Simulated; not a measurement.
Crystal: MnTlCl3.

```
Tl Mn Cl
1.0
     5.06927    0.00000    0.00000
     0.00000    5.06927    0.00000
     0.00000    0.00000    5.06927
Tl Mn Cl
1 1 3
Direct
  0.00000 0.00000 0.00000
  0.50000 0.50000 0.50000
  0.50000 0.00000 0.50000
  0.50000 0.50000 0.00000
  0.00000 0.50000 0.50000
```

The cell comes from a database or a generator and needn't be the stable form of this composition.

| Quantity | Value |
| --- | --- |
| Program | unnamed code |
| Task | single point |
| Functional | PBE |
| Potentials or basis | built-in PAW |
| Cutoff | 420 eV (not typed: the program's choice for these potentials) |
| k mesh | 5 × 5 × 5 |
| Occupations | fermi-dirac, width 0.05 eV |
| Spin | collinear spin, ferromagnetic start |
| Starting moments | [0.0, 4.0, 0.0, 0.0, 0.0] μB |

On this cell: pressure 0.0 GPa; largest force zero by symmetry; net moment 5.00 μB per cell; site moments Tl +0.00; Mn +4.39; Cl +0.07 μB; band gap on the k mesh 1.40 eV, indirect (least direct gap 1.93 eV).

The same run follows on a disturbed copy (atoms moved at random, drawn with an rms of 0.05 Å):

```
Tl Mn Cl
1.0
     5.06927    0.00000    0.00000
     0.00000    5.06927    0.00000
     0.00000    0.00000    5.06927
Tl Mn Cl
1 1 3
Direct
  0.01012 0.99950 0.00252
  0.50025 0.50972 0.50243
  0.49114 0.99281 0.50166
  0.49957 0.49936 0.00041
  0.01057 0.50298 0.49339
```

Question: What does the disturbed cell give?

Answer: The energy moves by +3.8 meV/atom; pressure 0.1 GPa; largest force 0.299 eV/Å; net moment 5.00 μB per cell; site moments Tl +0.00; Mn +4.33; Cl +0.07 μB; band gap on the k mesh 1.39 eV, indirect (least direct gap 1.90 eV).

Forces on the atoms (eV/Å):
```
Tl   0.008  0.005  0.005
Mn   0.113 -0.154 -0.007
Cl   0.101  0.272 -0.006
Cl   0.068 -0.054 -0.019
Cl  -0.289 -0.070  0.027
```

Stress tensor (GPa, compression positive):
```
0.10 0.04 0.00
0.04 0.26 0.00
0.00 0.00 0.00
```

Caveats: odd divisions of the mesh miss points on the zone boundary, where band edges often lie, so the gap on the mesh can be too wide; spin-orbit coupling is left out, which as a rule narrows the gap of such compounds by several tenths of an eV; a cell with one magnetic atom can't hold antiferromagnetic order, which such compounds often take.

A k mesh can miss the band edges.

Time and hardware: of two timed runs behind this (PBE single point; inputs of 5 atoms), the shorter took 4.4 s of wall time and the longer 40 s, on 2 threads of Arm Neoverse V2. Launch command: `dft run input.yaml --threads 2 --pin off --max-ram 5120MiB --backend cpu --events-out ev --progress --plain --runs-dir out`. The hosts were shared, so the times are rough. The program was a development build.
